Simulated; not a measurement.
# Trial inputs on CdS

The reference input for the program (plane-wave DFT with PAW):

```yaml
crystal:
  lattice:
    - [0.0, 2.9429534649, 2.9429534649]
    - [2.9429534649, 0.0, 2.9429534649]
    - [2.9429534649, 2.9429534649, 0.0]
  atoms:
    - { symbol: Cd, position: [0.0, 0.0, 0.0] }
    - { symbol: S, position: [0.25, 0.25, 0.25] }
basis:
  ecutwfc: 420
kpoints:
  mp_grid: { grid: [4, 4, 4] }
hamiltonian:
  xc: pbe
scf:
  occupations: { method: gaussian, width: 0.1 }
output:
  forces: true
  stress: true
  eigenvalues: true
```

Command:

```bash
dft run input.yaml --threads 1 --pin off --max-ram 1331MiB --backend cpu --events-out ev --progress --plain --runs-dir out
```

The run converges in 6 SCF iterations on 8 irreducible k-points: pressure 1.30 GPa, gap on the sampled k-points 1.08 eV.

The inputs are trials, many of them unsound on purpose. Their numbers show the effect of the settings and aren't properties of the material. Each trial's input is given as a difference from the reference's; energies are extrapolated to zero smearing where there is one, and pressure is positive in compression. Charged cells sit in a uniform background, and their pressures hang on that convention.

**Question.** Trial 1 (origin moved):

```diff
 crystal:
   atoms:
-    - { symbol: Cd, position: [0.0, 0.0, 0.0] }
-    - { symbol: S, position: [0.25, 0.25, 0.25] }
+    - { symbol: Cd, position: [0.427, 0.862, 0.312] }
+    - { symbol: S, position: [0.677, 1.112, 0.562] }
-basis:
-  ecutwfc: 420
+basis: {}
```

What happens?

**Answer.** The run converges in 6 SCF iterations on 8 irreducible k-points: the reference's energy to 0.01 meV per atom, pressure 1.30 GPa, gap on the sampled k-points 1.08 eV.

**Question.** Trial 2:

```diff
 kpoints:
-  mp_grid: { grid: [4, 4, 4] }
+  mp_grid: { grid: [1, 1, 1] }
 scf:
-  occupations: { method: gaussian, width: 0.1 }
+  occupations: { method: methfessel_paxton, width: "0.02 Ry" }
+  max_iter: 30
+  convergence: { dr2_threshold: "1e-7 eV" }
+  self_checks: high
```

What happens?

**Answer.** The run converges in 10 SCF iterations on 1 irreducible k-point: energy 5.19 eV per atom above the reference, pressure 39.39 GPa. It warns that the SCF threshold is loose for the stress.

**Question.** Trial 3:

```diff
 kpoints:
-  mp_grid: { grid: [4, 4, 4] }
+  mp_grid: { grid: [1, 1, 1], shift: [0.5, 0.5, 0.5] }
 hamiltonian:
+  hubbard: { sites: [{ species: Cd, l: d, u_eff: 0.75 }], projectors: atomic }
 scf:
-  occupations: { method: gaussian, width: 0.1 }
+  occupations: { method: fixed }
+  max_iter: 30
+  convergence: { dr2_threshold: "1e-5 eV" }
 output:
-  forces: true
-  stress: true
+  forces: false
+  stress: false
```

What happens?

**Answer.** The run converges in 6 SCF iterations on 1 irreducible k-point: gap on the sampled k-points 3.35 eV. Under a U the state reached may not be the lowest.

**Question.** Trial 4:

```diff
 basis:
-  ecutwfc: 420
+  ecutwfc: 350
 scf:
-  occupations: { method: gaussian, width: 0.1 }
+  occupations: { method: tetrahedron_uncorrected }
 output:
-  eigenvalues: true
+  eigenvalues: false
+magnetization:
+  spin_polarized: true
+  initial_magnetization: 0.0
```

How does this run end?

**Answer.** The run converges in 7 SCF iterations on 8 irreducible k-points: energy 2.49 meV per atom above the reference, pressure 1.30 GPa, cell moment 0.00 μB. It warns that the cutoff lies under the recommended one, 420 eV for these potentials; that no starting moments were given.

**Question.** Trial 5 (volume scaled):

```diff
 crystal:
   lattice:
-    - [0.0, 2.9429534649, 2.9429534649]
-    - [2.9429534649, 0.0, 2.9429534649]
-    - [2.9429534649, 2.9429534649, 0.0]
+    - [0.0, 2.8476905507, 2.8476905507]
+    - [2.8476905507, 0.0, 2.8476905507]
+    - [2.8476905507, 2.8476905507, 0.0]
+total_charge: -1
 basis:
-  ecutwfc: 420
+  ecutwfc: 490
 kpoints:
-  mp_grid: { grid: [4, 4, 4] }
+  mp_grid: { grid: [1, 1, 1], shift: [0.25, 0.25, 0.25] }
 scf:
+  mixing: { algorithm: anderson, beta: 0.5 }
+  max_iter: 82
 output:
+  optics: { e_range: [0, 10], sigma: 0.2 }
```

What does the program give?

**Answer.** The run converges in 21 SCF iterations on 1 irreducible k-point: pressure 41.36 GPa (with the neutralising background of the charged cell), largest force 2.477 eV/Å, no gap. It warns that optics were asked on partly filled bands.

**Question.** Trial 6:

```diff
+total_charge: 1
 scf:
+  algorithm: density_mixing
+  max_iter: 79
```

How does this run end?

**Answer.** The run converges in 8 SCF iterations on 8 irreducible k-points: pressure -0.32 GPa (with the neutralising background of the charged cell), no gap.

**Question.** Trial 7:

```diff
 kpoints:
-  mp_grid: { grid: [4, 4, 4] }
+  mp_grid: { grid: [2, 3, 2] }
 scf:
-  occupations: { method: gaussian, width: 0.1 }
+  occupations: { method: fixed }
```

What happens?

**Answer.** The run converges in 7 SCF iterations on 6 irreducible k-points: energy 229 meV per atom above the reference, pressure 2.76 GPa, largest force 0.257 eV/Å, gap on the sampled k-points 0.99 eV. It warns that the mesh lowers the symmetry.

**Question.** Trial 8:

```diff
 basis:
-  ecutwfc: 420
+  ecutwfc: 280
+  xc_grid: 2
 kpoints:
-  mp_grid: { grid: [4, 4, 4] }
+  mp_grid: { grid: [1, 1, 1] }
```

What does the program give?

**Answer.** The run converges in 10 SCF iterations on 1 irreducible k-point: energy 5.36 eV per atom above the reference, pressure 38.55 GPa. It warns that the cutoff lies under the recommended one, 420 eV for these potentials.

**Question.** Trial 9:

```diff
 crystal:
   atoms:
-    - { symbol: S, position: [0.25, 0.25, 0.25] }
+    - { symbol: S, position: [0.25, 0.25] }
 kpoints:
-  mp_grid: { grid: [4, 4, 4] }
+  mp_grid: { grid: [1, 1, 1] }
+  band_path: { path: [[0, 0, 0], [0.5, 0, 0], [0.5, 0.5, 0.5]], npoints: 4 }
 hamiltonian:
-  xc: pbe
+  xc: revpbe
 scf:
-  occupations: { method: gaussian, width: 0.1 }
+  occupations: { method: fixed }
+  n_extra_bands: 3
+  mixing: { beta: 0.88, ndim: 2, preconditioner: kerker_dos }
+  max_iter: 65
```

How does this run end?

**Answer.** The program refuses the input:

```text
Error: YAML parse error: error: line 8 column 20: invalid length 2, expected an array of length 3
```

Next try, with these keys changed back:

```diff
 crystal:
   atoms:
-    - { symbol: S, position: [0.25, 0.25] }
+    - { symbol: S, position: [0.25, 0.25, 0.25] }
```

The run converges in 13 SCF iterations on 1 irreducible k-point: pressure 35.26 GPa, gap on the sampled k-points 0.33 eV.

**Question.** Trial 10:

```diff
 basis:
-  ecutwfc: 420
+  ecutwfc: "34 Ry"
 hamiltonian:
+  pseudopotentials: { kind: nc }
```

How does this run end?

**Answer.** The run converges in 8 SCF iterations on 8 irreducible k-points: pressure -0.88 GPa (unreliable at so low a cutoff), gap on the sampled k-points 0.97 eV. It warns that the cutoff lies under the recommended one, 1071 eV for these potentials.

**Question.** Trial 11:

```diff
 basis:
-  ecutwfc: 420
+  ecutwfc: "40 Ry"
+  ecutrho_ratio: 3
 scf:
-  occupations: { method: gaussian, width: 0.1 }
+  occupations: { method: fermi_dirac, width: "600 K" }
```

What does the program give?

**Answer.** The run converges in 6 SCF iterations on 8 irreducible k-points: energy 1.33 meV per atom below the reference, pressure 1.30 GPa, gap on the sampled k-points 1.08 eV. It warns that the density cutoff lies under the recommended one.

**Question.** Trial 12:

```diff
 basis:
-  ecutwfc: 420
+  ecutwfc: "16 Ha"
 hamiltonian:
-  xc: pbe
+  xc: pw92
 scf:
+  mixing: { beta: 0.093 }
+  initial_density: { chi_scale: 0, normalization: atom }
+  max_iter: 80
+  convergence: { dr2_threshold: "1e-9 eV" }
```

What does the program give?

**Answer.** The run converges in 9 SCF iterations on 8 irreducible k-points: pressure -3.74 GPa, gap on the sampled k-points 0.79 eV. It warns that the SCF threshold is loose for the stress.

Time and hardware: 13 of the runs behind this (inputs of 2 atoms) took 2.3 to 29 s of wall time each (median 4.2 s), on one thread (processor not recorded). For example: PBE+U single point, 2.3 s; PBE single point (10 runs), 3.2 to 29 s each; revPBE single point, 5.3 s. The times give a sense of scale, and aren't a controlled comparison. The program was a development build.
